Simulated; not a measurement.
## Structure relaxation of SrC₂

Computed with DFT PBE, scalar-relativistic, plane waves, PAW. Cutoff 420 eV, Γ-centred k mesh, Gaussian smearing, no spin polarisation in the final step.

The start is a database structure of SrC₂, space group I4/mmm (No. 139).

```xyz
3
Lattice="-2.0572 2.0572 3.3830 2.0572 -2.0572 3.3830 2.0572 2.0572 -3.3830" Properties=species:S:1:pos:R:3 pbc="T T T"
Sr    0.0000    0.0000    0.0000
C     0.0000    0.0000    2.7876
C     0.0000    0.0000    3.9784
```

Steps on the 6×6×6 mesh (3 atoms). 5 of 6 steps are shown, and the free energy counts from the last. Trial steps that were taken back and renewals of the plane-wave basis can be among the rows.

```
step  ΔF (meV/atom) V (Å³/atom) P (GPa) largest force component (eV/Å)
   1           71.4        19.09     7.05                           6.554
   2            1.9        18.96     1.66                           0.618
   3            2.1        19.66    -1.04                           0.015
   4            0.2        19.30    -0.02                           0.044
   6            0.0        19.28     0.02                           0.009
```

A final relaxation ran on a 10×10×10 mesh. The relaxed crystal, I4/mmm (No. 139):

```
Sr C
1.0
    -2.06142    2.06142    3.40278
     2.06142   -2.06142    3.40278
     2.06142    2.06142   -3.40278
Sr C
1 2
Cartesian
  0.0000 0.0000 0.0000
  0.0000 0.0000 2.7723
  0.0000 0.0000 4.0333
```

| Quantity | Value |
| --- | --- |
| Volume per atom | 19.28 Å³ |
| Density | 3.21 g/cm³ |
| Energy over the elements | 0.021 eV/atom |
| Gap on the 10×10×10 mesh | 1.70 eV |

The zero of energy is the elements' standard structures at the same level; no fitted shifts are applied.

The final run used a 10×10×10 mesh on its 3-atom cell and 0.02 eV smearing.

A structure relaxed within its symmetry needn't be a true minimum.

Cost: 3 runs of about 0.38 core-minutes in all, on Arm Neoverse V1 (shared hosts).